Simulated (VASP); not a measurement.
The system is BW.

```
CELL_PARAMETERS angstrom
1.58091 -4.24112 0.00000
1.58091 4.24112 0.00000
0.00000 0.00000 3.09513
ATOMIC_POSITIONS crystal
W 0.14461 0.85539 0.25000
W 0.85539 0.14461 0.75000
B 0.43898 0.56102 0.25000
B 0.56102 0.43898 0.75000
```

The cell comes from a database or a generator and needn't be the stable form of this composition.

| Property | Result |
| --- | --- |
| Program | VASP 6.6.1 |
| Task | relaxation of cell and atoms |
| Functional | LDA |
| Potentials or basis | VASP PAW LDA potentials, release 64 (W_sv, B) |
| Cutoff | 600 eV |
| k mesh | 8 × 8 × 8 |
| Occupations | fermi-dirac, width 0.05 eV |
| Spin | no spin polarisation |

At the start: pressure -8.2 GPa; volume 10.38 Å³/atom.

**Question.** Where does the relaxation end?

**Answer.** Over 5 steps the energy falls by 6.4 meV/atom and the volume is 10.14 Å³/atom (-2.3 %); space group Cmcm (No. 63, to 0.05 Å).

The path:
| step | energy change (eV) | largest force (eV/Å) | pressure (GPa) | volume (Å³) |
| --- | --- | --- | --- | --- |
| 1 | 0.0000 | 0.0393 | -8.25 | 41.50 |
| 2 | 0.1252 | 0.2847 | 23.26 | 38.38 |
| 3 | -0.0251 | 0.0783 | -0.16 | 40.57 |
| 4 | -0.0251 | 0.0801 | 0.02 | 40.55 |
| 5 | -0.0255 | 0.0175 | 0.02 | 40.54 |

Final structure:
```
W B
1.0
     1.57102   -4.20568    0.00000
     1.57102    4.20568    0.00000
     0.00000    0.00000    3.06816
W B
2 2
Direct
  0.14501 0.85499 0.25000
  0.85499 0.14501 0.75000
  0.43910 0.56090 0.25000
  0.56090 0.43910 0.75000
```

Time and hardware: the LDA cell relaxation behind this (4 atoms in its input) took 4.9 min (wall time) on 2 MPI ranks of Intel Xeon Platinum 8259CL (Skylake/Cascade Lake). The command was `mpirun -np 2 vasp_std > vasp.out`. The host was shared with other jobs, which can slow a run.
